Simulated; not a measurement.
TiGe₂: pressure against volume

Reference cell: a COD entry, ions relaxed with PBE at fixed cell.

Space group Fddd:1 (No. 70); a = 5.0300, b = 8.5940, c = 8.8640 Å.

| site | Wyckoff | site symmetry | x | y | z |
| --- | --- | --- | --- | --- | --- |
| Ti | 8a | 222 | 0.0000 | 0.0000 | 0.0000 |
| Ge | 16g | ..2 | 0.5000 | 0.5000 | 0.6700 |

One atom of each set is listed; the run and its k-mesh use a cell of 6 atoms with edges of 6.17, 5.10, 4.98 Å.

Level of theory: DFT, PBE, plane waves and PAW, scalar-relativistic, 420 eV cutoff, Γ-centred 12×12×12 k-points, Fermi–Dirac smearing 0.05 eV.

The cell is scaled uniformly, and the ions relax again at each size.

| V/V₀ | pressure (GPa) |
| --- | --- |
| 0.94 | ? |
| 0.96 | 8.4 |
| 0.98 | 5.5 |
| 1.00 | 2.9 |
| 1.02 | 0.5 |
| 1.04 | -1.6 |
| 1.06 | -3.5 |

Question: Estimate the row at V/V₀ = 0.94, the equilibrium volume and the bulk modulus.

Answer: pressure (GPa): 11.6. Worked: a parabola in ln(V/V₀) through the other 6 rows gives 11.6 GPa there. It crosses zero pressure at V/V₀ = 1.025, the equilibrium volume of this functional, where the bulk modulus is B = −dP/d ln V = 111 GPa. The shape of the cell is held, so in this non-cubic crystal both values are those of uniform scaling, and B is an upper bound to the hydrostatic one.

Cost: 7 timed runs behind this (inputs of 6 atoms) needed 1.9 to 2.6 min of wall time each (median 2.2 min), on one thread of Intel Xeon Platinum 8488C (Sapphire Rapids). Launch command: `dft run input.yaml --threads 1 --pin off --max-ram 3072MiB --backend cpu --events-out ev --progress --plain --runs-dir out`. The hosts were shared with other jobs. The program was a development build.
